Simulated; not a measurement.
## AlAs with Si replacing Al — gradients around a point defect

Defect: Si replacing Al, cell charge +1, 54 atoms; a supercell of AlAs (zinc blende type, F-43m) built from a structure deposited in the COD, with the ions relaxed around the defect (PBE).

```xyz
54
Lattice="0.0000 8.4912 8.4912 8.4912 0.0000 8.4912 8.4912 8.4912 0.0000" Properties=species:S:1:pos:R:3 pbc="T T T"
Si    0.0000    0.0000    0.0000
Al    2.8360    2.8360   -0.0292
Al    5.6552    5.6552   -0.0292
Al    2.8360   -0.0292    2.8360
Al    5.6649    2.8263    2.8263
Al    8.5204    5.6552    2.8360
Al    5.6552   -0.0292    5.6552
Al    8.5204    2.8360    5.6552
Al   11.3249    5.6575    5.6575
Al   -0.0292    2.8360    2.8360
Al    2.8263    5.6649    2.8263
Al    5.6552    8.5204    2.8360
Al    2.8263    2.8263    5.6649
Al    5.6649    5.6649    5.6649
Al    8.4912    8.4912    5.6705
Al    5.6552    2.8360    8.5204
Al    8.4912    5.6705    8.4912
Al   11.3119    8.4912    8.4912
Al   -0.0292    5.6552    5.6552
Al    2.8360    8.5204    5.6552
Al    5.6575   11.3249    5.6575
Al    2.8360    5.6552    8.5204
Al    5.6705    8.4912    8.4912
Al    8.4912   11.3119    8.4912
Al    5.6575    5.6575   11.3249
Al    8.4912    8.4912   11.3119
Al   11.3249   11.3249   11.3249
As    1.3847    1.3847    1.3847
As    4.2456    4.2456    1.4196
As    7.1065    7.1065    1.3847
As    4.2456    1.4196    4.2456
As    7.0716    4.2456    4.2456
As    9.9045    7.0779    4.2552
As    7.1065    1.3847    7.1065
As    9.9045    4.2552    7.0779
As   12.7272    7.0779    7.0779
As    1.4196    4.2456    4.2456
As    4.2456    7.0716    4.2456
As    7.0779    9.9045    4.2552
As    4.2456    4.2456    7.0716
As    7.0760    7.0760    7.0760
As    9.9064    9.9064    7.0760
As    7.0779    4.2552    9.9045
As    9.9064    7.0760    9.9064
As   12.7272    9.9045    9.9045
As    1.3847    7.1065    7.1065
As    4.2552    9.9045    7.0779
As    7.0779   12.7272    7.0779
As    4.2552    7.0779    9.9045
As    7.0760    9.9064    9.9064
As    9.9045   12.7272    9.9045
As    7.0779    7.0779   12.7272
As    9.9045    9.9045   12.7272
As   12.7368   12.7368   12.7368
```

Atoms are numbered from 1 in the order listed; like atoms form one site, named after its first atom.

The defect sits at fractional position (0.0000, 0.0000, 0.0000).

All values are calculated (DFT, PBE, plane waves and PAW (field gradients read without the response of the frozen cores, which leaves them typically 4 to 6 % off), scalar-relativistic, 420 eV cutoff, Γ-centred 3×3×3 k-points, Fermi–Dirac smearing 0.01 eV, cell charge +1), not measured.

C_Q = eQV_zz/h, which is 24.18 MHz for Q = 1 b and V_zz = 10²¹ V/m²; η = (V_xx − V_yy)/V_zz.

Moments used: Q(75As) = 311.0 mb; Q(27Al) = 146.6 mb. A dash for C_Q marks nuclei without such a moment.

Question: What gradients do the nuclei at and around the defect feel?

Answer: The run is not spin-polarised.

| site | atoms alike | distance (Å) | to the next image (Å) | V_zz (10²¹ V/m²) | η | C_Q (MHz) |
| --- | --- | --- | --- | --- | --- | --- |
| Si | 1 | 0.00 | 12.01 | 0.00 | – | – |
| As28 | 4 | 2.40 | 10.15 | 12.69 | 0.00 | 95.4 |
| Al2 | 12 | 4.01 | 8.00 | 0.70 | 0.61 | 2.50 |
| As33 | 12 | 4.70 | 8.37 | -0.35 | 0.50 | -2.67 |
| Al15 | 6 | 5.67 | 8.95 | -0.12 | 0.85 | -0.441 |
| As29 | 6 | 6.17 | 6.17 | 2.20 | 0.36 | 16.6 |
| Al9 | 4 | 6.93 | 6.93 | -0.10 | 0.00 | -0.355 |
| Al5 | 4 | 6.93 | 6.93 | -0.12 | 0.00 | -0.412 |
| As54 | 1 | 7.35 | 7.35 | 0.00 | – | 0 |
| As41 | 4 | 7.35 | 7.35 | <0.005 | – | ≈0 |

In the pure host every site is cubic and has no gradient, so all of these come from the defect and its images.

The impurity has 4 As at 2.40 Å.

The defect repeats with the cell of 54 atoms, so it feels its images. As29, Al9, Al5, As54 and As41 lie about as near to a second image as to the first, so V_zz and η there (zeros too) aren't those beside a lone defect. The relaxation keeps the site symmetry -43m of the start, so the impurity can't leave its site; a start off the site could end lower. A uniform background compensates the cell's charge. Where η is near 1 the sign of V_zz means little.

The relaxation (3 steps) took 3.7 min of wall time (12 min of CPU time) and 7 GiB at its peak, on 4 threads of Intel Xeon Platinum 8259CL CPU @ 2.50GHz (Skylake/Cascade Lake) (x86_64; 16 cores open to the job, memory cap 8.0 GiB, no GPU), a shared host with a load of 0.6 a core.
